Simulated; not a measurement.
Runs of the program on RbCdF3. It takes space group Pm-3m (No. 221, cubic). Conventional cell: a = 4.425 Å, b = 4.425 Å, c = 4.425 Å, α = 90.00°, β = 90.00°, γ = 90.00°. Around Cd (site symmetry m-3m) lie 6 F at 2.21 Å. Rb (site symmetry m-3m) is surrounded by 12 F at 3.13 Å. F (site symmetry 4/mmm) has 2 Cd at 2.21 Å as nearest neighbours. The cell comes from a database or a generator and needn't be the stable form of this composition.

| task | level | spin | cell | points for each segment of the path | gap on the mesh (eV) | pressure (GPa) | relaxed volume (Å³/atom) |
| --- | --- | --- | --- | --- | --- | --- | --- |
| relaxation of cell and atoms | PBE+D3(BJ) | off | relaxed | - | 3.40 | 0.0 | 17.75 |
| relaxation of cell and atoms | PBE | off | relaxed | - | (b) | 0.0 | 18.14 |
| relaxation of cell and atoms | PBE+D4 | off | relaxed | - | (a) | 0.0 | 17.85 |
| band structure | PBE | SOC, no magnetisation | as given | 14 | 3.42 | 2.8 | - |

Alike in all rows: potentials or basis built-in PAW; k mesh 5 × 5 × 5; cutoff (eV) 420; smearing fermi-dirac 0.05 eV.

**Question.** Estimate the missing entries.

**Answer.** (a) 3.39; (b) 3.36.

Caveats: odd divisions of the mesh miss points on the zone boundary, where band edges often lie, so the gap on the mesh can be too wide (some runs); the plane-wave basis is chosen anew once the cell has moved, so the energies of steps on either side of that aren't comparable (some runs); the k mesh misses the band edges, so the gap on the mesh is wider than the one along the path (some runs).

A k mesh can miss the band edges, and rows without SOC leave out spin-orbit coupling on Cd, Rb.

Wall time of the runs with 5 atoms in the input: PBE+D3(BJ) cell relaxation, 5.3 s; PBE cell relaxation, 6.5 s; PBE+D4 cell relaxation, 7.2 s; PBE band structure with spin-orbit coupling, 78 s. They ran on 2 threads of Arm Neoverse V1. Launch command: `dft run input.yaml --threads 2 --pin off --max-ram 5632MiB --backend cpu --events-out ev --progress --plain --runs-dir out`. This isn't a like-for-like benchmark. The hosts were shared, and the program was a development build.
